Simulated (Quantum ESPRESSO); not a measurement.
The system is CaH2O2 (Portlandite).

```
CELL_PARAMETERS angstrom
3.58900 0.00000 0.00000
-1.79450 3.10817 0.00000
0.00000 0.00000 4.91100
ATOMIC_POSITIONS crystal
Ca 0.00000 0.00000 0.00000
O 0.66667 0.33333 0.23410
O 0.33333 0.66667 0.76590
H 0.66667 0.33333 0.42850
H 0.33333 0.66667 0.57150
```

Program: Quantum ESPRESSO 7.5. Alike in all runs: task dielectric tensor; no spin polarisation; cell as given; cutoff (eV) 612; smearing fermi-dirac 0.05 eV. Hardware: 1 thread of Intel(R) Xeon(R) Processor @ 2.50GHz (Skylake/Cascade Lake), on a shared host.

Order these runs on this cell by their wall time, lowest first.
A. level LDA; potentials or basis GBRV 1.5 LDA; k mesh 4 × 4 × 2, shifted; form of the LDA correlation PZ81; mesh quality coarse
B. level LDA; potentials or basis GBRV 1.5 LDA; k mesh 10 × 10 × 6, shifted; form of the LDA correlation PZ81; mesh quality not flagged
C. level AM05; potentials or basis GBRV 1.5 PBE; k mesh 6 × 6 × 4, shifted; mesh quality not flagged

A (140 s), C (360 s), B (970 s).

Caveats: some runs use coarse meshes.
